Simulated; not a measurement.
Crystal: HfS.

```xyz
2
Lattice="3.3852 0.0000 0.0000 -1.6926 2.9317 0.0000 0.0000 0.0000 3.4292" Properties=species:S:1:pos:R:3 pbc="T T T"
Hf    0.0000    0.0000    0.0000
S     1.6926    0.9772    1.7146
```

The cell comes from a database or a generator and needn't be the stable form of this composition.

| Property | Result |
| --- | --- |
| Program | unnamed code |
| Task | relaxation of cell and atoms |
| Functional | HF |
| Potentials or basis | built-in PAW |
| Cutoff | 420 eV (not typed: the program's choice for these potentials) |
| k mesh | 5 × 5 × 4 |
| Occupations | fermi-dirac, width 0.05 eV |
| Spin | no spin polarisation |

At the start: volume 17.02 Å³/atom.

Q: How do energy, volume and symmetry change on relaxing?

A: It ends after 9 steps and the volume is 18.48 Å³/atom (+8.6 %); space group P-6m2 (No. 187, to 0.05 Å).

The path:
| step | energy change (eV) | largest force (eV/Å) | volume (Å³) |
| --- | --- | --- | --- |
| 1 | 0.0000 | 0.0000 | 34.03 |
| 2 | -0.0549 | 0.0000 | 39.00 |
| 3 | -0.0953 | 0.0000 | 37.03 |
| 4 | -0.1172 | 0.0000 | 36.71 |
| 5 | -0.1174 | 0.0000 | 36.91 |
| 6 | -0.1174 | 0.0000 | 36.89 |
| 7 | -0.1286 | 0.0000 | 36.89 |
| 8 | -0.1285 | 0.0000 | 36.95 |
| 9 | -0.1286 | 0.0000 | 36.95 |

Final structure:
```
Hf S
1.0
     3.45793    0.00000    0.00000
    -1.72896    2.99465    0.00000
     0.00000    0.00000    3.56849
Hf S
1 1
Cartesian
  0.0000 0.0000 0.0000
  1.7290 0.9982 1.7842
```

Caveat: the k mesh is coarse (spacing up to 0.46 Å⁻¹), so the values aren't converged, least of all with exact exchange; the plane-wave basis is chosen anew once the cell has moved, so the energies of steps on either side of that aren't comparable; the pressure holds a Pulay correction of +0.4 GPa for the finite cutoff; the PAW data sets come from PBE, with cores solved anew for the run's functional, which leaves a small shift of forces and pressure.

Timing: the HF cell relaxation behind this (2 atoms in its input) took 1.8 min of wall time on one NVIDIA H100 GPU, with 2 threads of AMD EPYC 7R13 (Zen 3). The host was shared with other jobs. The program was a development build.
